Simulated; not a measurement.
Ir: the effect of functional

Crystal: Ir.

```
Ir
1.0
     2.76960    0.00000    0.00000
    -1.38480    2.39854    0.00000
     0.00000    0.00000    4.49184
Ir
2
Direct
  0.33333 0.66667 0.25000
  0.66667 0.33333 0.75000
```

This isn't the form of Ir at room conditions, which is fcc.

The cell isn't the ideal one: volume scaled by 1.02.

Alike in all runs:

| Property | Result |
| --- | --- |
| Program | unnamed code |
| Task | single point |
| Potentials or basis | all-electron LAPW, scalar-relativistic |
| Cutoff | 272 eV (chosen from the basis error) |
| Basis error allowed | 0.001 eV/atom |
| k mesh | 11 × 11 × 6 |
| Occupations | fermi-dirac, width 0.05 eV |
| Spin | no spin polarisation |

**Question.** One run gave: pressure -23.6 GPa. Which functional did it use?
A. LDA
B. r2SCAN
C. PBEsol

**Answer.** A.

```tsv
functional	pressure (GPa)
LDA	-23.6
PBEsol	-18.4
r2SCAN	-14.7
```

Runs at the PBE level aren't shown here.

Wall-clock times with 2 atoms in the input: LDA single point, 27 s; PBEsol single point, 31 s; r2SCAN single point, 46 s. They ran on one thread of Intel Xeon at 2.7 GHz. This isn't a like-for-like benchmark. The hosts were shared, and the program was a development build.
